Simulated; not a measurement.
LaNbO4 in the scheelite structure

**What was measured.** A cell as deposited of tetragonal LaNbO4 (space group I4_1/a), temperature not stated, from the Crystallography Open Database (1983), has a, c = 5.400, 11.666 Å and 14.18 Å³/atom.

Level of theory: DFT, PBE, scalar-relativistic, no spin polarisation; plane waves to 420 eV with PAW datasets, 6×6×6 k-mesh, Gaussian smearing of 0.05 eV. The datasets are the program's generated set soft_2.

```cif
data_structure
_symmetry_space_group_name_H-M 'P 1'
_symmetry_Int_Tables_number 1
_cell_length_a 7.0151
_cell_length_b 7.0151
_cell_length_c 7.0151
_cell_angle_alpha 134.442
_cell_angle_beta 134.442
_cell_angle_gamma 66.399
_cell_volume 173.22
loop_
_atom_site_label
_atom_site_type_symbol
_atom_site_fract_x
_atom_site_fract_y
_atom_site_fract_z
_atom_site_occupancy
Nb1 Nb 0.25000 0.75000 0.50000 1
Nb2 Nb 0.50000 0.50000 0.00000 1
La1 La 0.75000 0.25000 0.50000 1
La2 La 0.00000 0.00000 0.00000 1
O1 O 0.08928 0.99315 0.41242 1
O2 O 0.58073 0.67685 0.58758 1
O3 O 0.74315 0.83073 0.40388 1
O4 O 0.42685 0.33928 0.59612 1
O5 O 0.66072 0.25685 0.08758 1
O6 O 0.16927 0.57315 0.91242 1
O7 O 0.00685 0.41927 0.09612 1
O8 O 0.32315 0.91072 0.90388 1
```

The start was a prototype's sites filled with these elements; the Crystallography Open Database holds the compound in this structure.

The cell above was scaled in volume, and shape and atoms were relaxed at each volume within its symmetry. Energies are counted from the cell above.

```csv
V (Å³/atom),ΔE (meV/atom),P from the stress (GPa)
13.641,16.08,6.76
13.857,8.35,4.75
14.146,2.02,2.27
14.435,0.00,0.00
14.723,1.92,-2.07
15.012,7.38,-3.97
15.445,21.55,-6.47
15.878,42.02,-8.61
```

Question: Do the energies and the pressures agree? Compare −ΔE/ΔV between neighbouring points (1 meV/Å³ = 0.1602 GPa) with the mean of their pressures.

Answer: 
| interval (Å³/atom) | −ΔE/ΔV (GPa) | mean P (GPa) |
| --- | --- | --- |
| 13.64 to 13.86 | 5.7 | 5.8 |
| 13.86 to 14.15 | 3.5 | 3.5 |
| 14.15 to 14.43 | 1.1 | 1.1 |
| 14.43 to 14.72 | -1.1 | -1.0 |
| 14.72 to 15.01 | -3.0 | -3.0 |
| 15.01 to 15.45 | -5.2 | -5.2 |
| 15.45 to 15.88 | -7.6 | -7.5 |
They differ by 0.03 GPa at most.

Question: What do the two routes give for V0, B0 and B0′?

Answer: A third-order Birch–Murnaghan fit of the energies: V0 = 14.43 Å³/atom, B0 = 108 GPa, B0′ = 3.7. A polynomial of P in ln V, with B = −dP/d ln V at P = 0: V0 = 14.43 Å³/atom, B0 = 109 GPa, B0′ = 3.5.

B0·V0 = 108.2 GPa × 14.43 Å³ = 9.75 eV/atom sets the scale: near the minimum ΔE ≈ ½ B0 V0 x², with x = V/V0 − 1, and a pressure of 1.1 GPa squeezes the volume by about 1 %. At the ends of the curve: x = −5.5 % predicts 14.7 meV/atom and the run gives 16.1; x = +10.0 % predicts 48.8 meV/atom and the run gives 42.0. Compression costs more and expansion less than the parabola says, since the crystal stiffens as it shrinks; B0′ measures that.

**Against experiment.** PBE gives 5.432, 11.740 Å and 14.43 Å³/atom, +1.8 % in volume (+0.6 % in length) from the database's cell. PBE usually overestimates volumes by a few per cent.

 Scalar-relativistic only: spin–orbit splittings of the heavy atoms' levels are missing.

Wall-clock times with 12 atoms in the input, where recorded: PBE fixed-volume relaxation (7 runs), 26 to 40 s each; PBE single point, 42 s. They ran on 4 threads of Arm Neoverse V1. Launch command: `dft run input.yaml --threads 4 --pin off --max-ram 8192MiB --backend cpu --events-out ev --progress --plain --runs-dir out`. This isn't a like-for-like benchmark. The hosts were shared, and the program was a development build.
